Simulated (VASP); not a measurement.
A run of VASP 6.6.1 is set up as follows.

Contents of INCAR:

```
PREC = Accurate ; ENCUT = 600
EDIFF = 1E-7 ; ISMEAR = -1
SIGMA = 0.05 ; LREAL = False
LASPH = True ; NELM = 80
ALGO = Fast ; ISIF = 3
LWAVE = False ; LCHARG = False
GGA = B5 ; ALDAX = 1.0
AGGAX = 1.0 ; AGGAC = 1.0
ALDAC = 0.0 ; IVDW = 12
VDW_S6 = 1.0 ; VDW_S8 = 2.6996
VDW_A1 = 0.4298 ; VDW_A2 = 4.2359
IBRION = 2 ; NSW = 40
EDIFFG = -0.01
```

The input KPOINTS:

```
Automatic mesh
0
Gamma
  10 10 10
```

Contents of POSCAR:

```
SiC
1.0
    0.0000000000      2.1790000000      2.1790000000
    2.1790000000      0.0000000000      2.1790000000
    2.1790000000      2.1790000000      0.0000000000
Si C
1 1
Direct
    0.0000000000      0.0000000000      0.0000000000
    0.7500000000      0.7500000000      0.7500000000
```

Potentials or basis: VASP PAW PBE potentials, release 64 (Si, C).

The run is started by

```console
$ cat potpaw_PBE.64/Si/POTCAR potpaw_PBE.64/C/POTCAR > POTCAR
$ mpirun -np 1 vasp_std > vasp.out
```

(1) Predict the dispersion energy per atom.

(2) Estimate the space group after relaxing (to 0.05 Å).

## Answers

(1) -0.651 eV.

(2) F-43m (No. 216).

Cost: the BLYP+D3(BJ) cell relaxation behind this (2 atoms in its input) needed 40 s on one MPI rank of Intel Xeon Platinum 8488C (Sapphire Rapids). The host was shared, so the time is rough.
